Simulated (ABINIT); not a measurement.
# WO2 (R-3m) in ABINIT: equation of state

Aim: energy against volume of WO2 in PBE, for its equilibrium volume and stiffness.

Program: ABINIT 10.8.3 (patched build). These are calculated values, not measurements. Logs are shortened: lines on timing, memory, paths and dates and some standing lists are left out, and cuts for length are marked. The log counts tension as positive stress, the text compression.

**1. Starting point**

It takes space group R-3m (No. 166, trigonal). The conventional cell has a = 3.241 Å, b = 3.241 Å, c = 14.085 Å, α = 90.00°, β = 90.00°, γ = 120.00°. W (site symmetry -3m) has 6 O at 2.11 Å as nearest neighbours. O (site symmetry 3m) is surrounded by 3 W at 2.11 Å.

The cell comes from a database or a generator and needn't be the stable form of this composition.

**2. Equation of state, PBE**

run.abi reads:

```
# Datasets: one volume each
ndtset 7
getwfk -1
scalecart1 3*0.9795861087
scalecart2 3*0.9864848297
scalecart3 3*0.9932883884
scalecart4 3*1.0000000000
scalecart5 3*1.0066227096
scalecart6 3*1.0131594038
scalecart7 3*1.0196128224

# Pseudopotentials
pp_dirpath "./"
pseudos "W.GGA_PBE-JTH.xml, O.GGA_PBE-JTH.xml"

# Structure
acell 5.054037211 5.054037211 5.0540372111 Angstrom
rprim
     0.3205938128     0.1850949241     0.9289561218
    -0.3205938128     0.1850949241     0.9289561218
     0.0000000000    -0.3701898483     0.9289561218
ntypat 2
znucl 74 8
natom 3
typat 1 2 2
xred
     0.5000000000     0.5000000000     0.5000000000
     0.7637330000     0.7637330000     0.7637330000
     0.2362670000     0.2362670000     0.2362670000

# Plane-wave basis
ecut 23.0
pawecutdg 45.0
pawxcdev 0

# k points
kptopt 1
ngkpt 10 10 10
nshiftk 1
shiftk 0.0 0.0 0.0

# Exchange and correlation
ixc 11

# Bands and occupations
nband 17
occopt 3
tsmear 0.00183747

# SCF cycle
nstep 100
tolvrs 1.0e-9

# Output
iomode 3
prtwf 1
prtden 0
prteig 0
prtebands 0
enunit 1
```

Potentials or basis: JTH PAW PBE v2.0.

Command:

```sh
$ abinit run.abi > log 2>&1
```

run.abo:

```text
.Version 10.8.3 of ABINIT
 DATASET    1 : space group R-3 m (#166); Bravais hR (rhombohedral)
================================================================================
 Values of the parameters that define the memory need for DATASET  1.
     intxc =       0    ionmov =       0      iscf =      17    lmnmax =      18
     lnmax =       6     mgfft =      45  mpssoang =       3    mqgrid =    3001
     natom =       3  nloc_mem =       2    nspden =       1   nspinor =       1
    nsppol =       1      nsym =      12    n1xccc =       1    ntypat =       2
    occopt =       3   xclevel =       2
       mpw =        1450          nfft =       91125          nkpt =         116
 PAW method is used; the additional fine FFT grid is defined by:
   mgfftf=        60    nfftf =    216000
================================================================================
================================================================================
[... 71 lines left out ...]
 DATASET    7 : space group R-3 m (#166); Bravais hR (rhombohedral)
================================================================================
 Values of the parameters that define the memory need for DATASET  7.
     intxc =       0    ionmov =       0      iscf =      17    lmnmax =      18
     lnmax =       6     mgfft =      45  mpssoang =       3    mqgrid =    3001
     natom =       3  nloc_mem =       2    nspden =       1   nspinor =       1
    nsppol =       1      nsym =      12    n1xccc =       1    ntypat =       2
    occopt =       3   xclevel =       2
       mpw =        1627          nfft =       91125          nkpt =         116
 PAW method is used; the additional fine FFT grid is defined by:
   mgfftf=        60    nfftf =    216000
================================================================================
================================================================================

--------------------------------------------------------------------------------
------------- Echo of variables that govern the present computation ------------
--------------------------------------------------------------------------------
 -outvars: echo values of preprocessed input variables --------
            acell      9.5507461589E+00  9.5507461589E+00  9.5507461591E+00 Bohr
              amu      1.83850000E+02  1.59994000E+01
             ecut      2.30000000E+01 Hartree
           enunit           1
           getwfk          -1
                       outvar_i_n : Printing only first  50 k-points.
              ixc          11
           jdtset        1    2    3    4    5    6    7
                       outvar_i_n : Printing only first  50 k-points.
         kptrlatt       10    0    0      0   10    0      0    0   10
          kptrlen1     5.99880925E+01
          kptrlen2     6.04105578E+01
          kptrlen3     6.08271955E+01
          kptrlen4     6.12382025E+01
          kptrlen5     6.16437654E+01
          kptrlen6     6.20440608E+01
          kptrlen7     6.24392565E+01
            natom           3
            nband          17
           ndtset           7
            ngfft          45      45      45
          ngfftdg          60      60      60
             nkpt         116
            nstep         100
             nsym          12
           ntypat           2
                       prtocc : prtvol=0, do not print more k-points.
           occopt           3
        pawecutdg      4.50000000E+01 Hartree
         pawxcdev           0
           prtden           0
        prtebands           0
           prteig           0
            rprim1     3.1404924555E-01  1.8131641644E-01  9.0999251251E-01
                      -3.1404924555E-01  1.8131641644E-01  9.0999251251E-01
                       0.0000000000E+00 -3.6263283298E-01  9.0999251251E-01
            rprim2     3.1626093282E-01  1.8259333468E-01  9.1640112161E-01
                      -3.1626093282E-01  1.8259333468E-01  9.1640112161E-01
                       0.0000000000E+00 -3.6518666946E-01  9.1640112161E-01
            rprim3     3.1844211165E-01  1.8385263886E-01  9.2272132912E-01
                      -3.1844211165E-01  1.8385263886E-01  9.2272132912E-01
                       0.0000000000E+00 -3.6770527782E-01  9.2272132912E-01
            rprim4     3.2059381280E-01  1.8509492410E-01  9.2895612180E-01
                      -3.2059381280E-01  1.8509492410E-01  9.2895612180E-01
                       0.0000000000E+00 -3.7018984830E-01  9.2895612180E-01
            rprim5     3.2271701252E-01  1.8632075403E-01  9.3510832843E-01
                      -3.2271701252E-01  1.8632075403E-01  9.3510832843E-01
                       0.0000000000E+00 -3.7264150816E-01  9.3510832843E-01
            rprim6     3.2481263624E-01  1.8753066295E-01  9.4118063052E-01
                      -3.2481263624E-01  1.8753066295E-01  9.4118063052E-01
                       0.0000000000E+00 -3.7506132600E-01  9.4118063052E-01
            rprim7     3.2688156231E-01  1.8872515797E-01  9.4717557323E-01
                      -3.2688156231E-01  1.8872515797E-01  9.4717557323E-01
                       0.0000000000E+00 -3.7745031605E-01  9.4717557323E-01
          spgroup         166
           tolvrs      1.00000000E-09
           tsmear      1.83747000E-03 Hartree
            typat      1  2  2
           useylm           1
                       outvars : Printing only first  50 k-points.
           xangst1    -5.8715493804E-17 -2.6567505666E-10  6.8987040300E+00
                      -1.5936227589E-16 -4.0580952006E-10  1.0537535850E+01
                      -2.1228213277E-18 -1.2554042489E-10  3.2598722101E+00
           xangst2     0.0000000000E+00 -2.6754577344E-10  6.9472880533E+00
                       3.9034666221E-17 -4.0866681487E-10  1.0611746294E+01
                       1.9715806104E-17 -1.2642446834E-10  3.2828298130E+00
           xangst3     0.0000000000E+00 -2.6939112577E-10  6.9952018992E+00
                      -8.2854634945E-17 -4.1148568861E-10  1.0684933064E+01
                       7.1204399734E-17 -1.2729646834E-10  3.3054707342E+00
           xangst4     0.0000000000E+00 -2.7121133291E-10  7.0424682105E+00
                       1.0465512126E-16 -4.1426624216E-10  1.0757130748E+01
                       2.6624129185E-17 -1.2815659991E-10  3.3278056734E+00
           xangst5     2.6960936387E-17 -2.7300746530E-10  7.0891084323E+00
                       9.9411348692E-17 -4.1700934612E-10  1.0828372101E+01
                       7.2011468733E-17 -1.2900526437E-10  3.3498447640E+00
           xangst6     0.0000000000E+00 -2.7478030660E-10  7.1351428934E+00
                       1.1062070079E-16 -4.1971731102E-10  1.0898688175E+01
[... 10 lines left out ...]
            xcart3     0.0000000000E+00 -5.0907544846E-10  1.3219015785E+01
                      -1.5657256831E-16 -7.7759525620E-10  2.0191597165E+01
                       1.3455681446E-16 -2.4055546196E-10  6.2464344049E+00
            xcart4     0.0000000000E+00 -5.1251514144E-10  1.3308336168E+01
                       1.9776951685E-16 -7.8284974089E-10  2.0328031014E+01
                       5.0312312500E-17 -2.4218087506E-10  6.2886413229E+00
            xcart5     5.0948785870E-17 -5.1590933975E-10  1.3396473414E+01
                       1.8786022284E-16 -7.8803345611E-10  2.0462657660E+01
                       1.3608195383E-16 -2.4378461846E-10  6.3302891682E+00
            xcart6     0.0000000000E+00 -5.1925952427E-10  1.3483465938E+01
                       2.0904282835E-16 -7.9315076813E-10  2.0595535782E+01
                      -5.7027829946E-19 -2.4536772529E-10  6.3713960934E+00
            xcart7     4.8740854370E-17 -5.2256690059E-10  1.3569350202E+01
                       1.9339763253E-16 -7.9820307784E-10  2.0726721076E+01
                       1.3966927486E-16 -2.4693057942E-10  6.4119793283E+00
             xred      5.0000000000E-01  5.0000000000E-01  5.0000000000E-01
                       7.6373300000E-01  7.6373300000E-01  7.6373300000E-01
                       2.3626700000E-01  2.3626700000E-01  2.3626700000E-01
            znucl       74.00000    8.00000

================================================================================

 chkinp: Checking input parameters for consistency, jdtset=   1.

 chkinp: Checking input parameters for consistency, jdtset=   2.
[... 40 lines left out ...]
 getcut: wavevector=  0.0000  0.0000  0.0000  ngfft=  60  60  60
         ecut(hartree)=     45.000   => boxcut(ratio)=   2.12386

--- Pseudopotential description ------------------------------------------------
- pspini: atom type   1  psp file is ./W.GGA_PBE-JTH.xml
 Pseudopotential format is: paw10
 basis_size (lnmax)=  6 (lmn_size= 18), orbitals=   0   0   1   1   2   2
 Spheres core radius: rc_sph= 2.41188978
 Shapefunction is BESSEL type: shapef(r,l)=aa(1,l)*jl(q(1,l)*r)+aa(2,l)*jl(q(2,l)*r)
 Radius for shape functions =  2.10354610
 Compensation charge density is not taken into account in XC energy/potential

- pspini: atom type   2  psp file is ./O.GGA_PBE-JTH.xml
 Pseudopotential format is: paw10
 basis_size (lnmax)=  4 (lmn_size=  8), orbitals=   0   0   1   1
 Spheres core radius: rc_sph= 1.41465230
 Shapefunction is SIN type: shapef(r)=[sin(pi*r/rshp)/(pi*r/rshp)]**2
 Radius for shape functions =  1.20231231
 Compensation charge density is not taken into account in XC energy/potential

   1.46266479E+03                                ecore*ucvol(ha*bohr**3)
--------------------------------------------------------------------------------

================================================================================

--- !BeginCycle
iteration_state: {dtset: 1, }
solver: {iscf: 17, nstep: 100, nline: 4, wfoptalg: 10, }
tolerances: {tolvrs: 1.00E-09, }
...
[... 1293 lines left out ...]
-Cartesian components of stress tensor (GPa)         [Pressure= -2.3938E+01 GPa]
- sigma(1 1)=  3.25801006E+01  sigma(3 2)=  3.45087453E-08
- sigma(2 2)=  3.25801006E+01  sigma(3 1)=  0.00000000E+00
- sigma(3 3)=  6.65357737E+00  sigma(2 1)=  0.00000000E+00

== END DATASET(S) ==============================================================
================================================================================

 -outvars: echo values of variables after computation  --------
            acell      9.5507461589E+00  9.5507461589E+00  9.5507461591E+00 Bohr
           etotal1    -1.0132446628E+02
           etotal2    -1.0132294868E+02
           etotal3    -1.0132070346E+02
           etotal4    -1.0131781315E+02
           etotal5    -1.0131435887E+02
           etotal6    -1.0131039545E+02
           etotal7    -1.0130599000E+02
            fcart1     1.5422825015E-18 -6.2439211739E-19 -0.0000000000E+00
                      -3.7311344091E-18 -5.3370605596E-13 -1.6123550114E-02
                       2.1888519076E-18  5.3370668035E-13  1.6123550114E-02
            fcart2    -5.7824115866E-19 -0.0000000000E+00 -0.0000000000E+00
                       3.4862153306E-18 -3.1331997281E-13 -9.4658562203E-03
                      -2.9079741720E-18  3.1331997281E-13  9.4658562203E-03
            fcart3     5.7824115866E-19  4.3907687786E-19 -1.4456028966E-19
                      -9.4027205874E-19 -1.1158736900E-13 -3.3710830090E-03
                       3.6203090008E-19  1.1158692992E-13  3.3710830090E-03
            fcart4    -0.0000000000E+00 -0.0000000000E+00 -0.0000000000E+00
[... 52 lines left out ...]
           xangst3     0.0000000000E+00 -2.6939112577E-10  6.9952018992E+00
                      -8.2854634945E-17 -4.1148568861E-10  1.0684933064E+01
                       7.1204399734E-17 -1.2729646834E-10  3.3054707342E+00
           xangst4     0.0000000000E+00 -2.7121133291E-10  7.0424682105E+00
                       1.0465512126E-16 -4.1426624216E-10  1.0757130748E+01
                       2.6624129185E-17 -1.2815659991E-10  3.3278056734E+00
           xangst5     2.6960936387E-17 -2.7300746530E-10  7.0891084323E+00
                       9.9411348692E-17 -4.1700934612E-10  1.0828372101E+01
                       7.2011468733E-17 -1.2900526437E-10  3.3498447640E+00
           xangst6     0.0000000000E+00 -2.7478030660E-10  7.1351428934E+00
                       1.1062070079E-16 -4.1971731102E-10  1.0898688175E+01
                      -3.0177827974E-19 -1.2984300843E-10  3.3715976120E+00
           xangst7     2.5792549355E-17 -2.7653049478E-10  7.1805908888E+00
                       1.0234161971E-16 -4.2239087818E-10  1.0968108442E+01
                       7.3909797270E-17 -1.3067003521E-10  3.3930733350E+00
             xred      5.0000000000E-01  5.0000000000E-01  5.0000000000E-01
                       7.6373300000E-01  7.6373300000E-01  7.6373300000E-01
                       2.3626700000E-01  2.3626700000E-01  2.3626700000E-01
 Calculation completed.
```

Run time: 25 min. Hardware: 1 thread of Arm Neoverse V1, shared host; peak memory 0.29 GiB.

What came out:

```
Equilibrium volume                        : 13.02 Å³/atom (rough: see the caveat)
Bulk modulus at fixed shape and positions : 223 GPa (rough)
```

Energy against volume, from the lowest point:
```tsv
volume (Å³/atom)	energy (meV/atom)
13.379	0.00
13.663	13.77
13.948	34.13
14.233	60.35
14.517	91.68
14.802	127.63
15.087	167.59
```

Caveat: pressures at fixed basis lie under the slope of the energies; the minimum lies near or beyond the end of the volumes run; the cell was scaled at fixed shape and fractional positions, which overstates the stiffness of a crystal with free parameters, most of all of layers and chains.
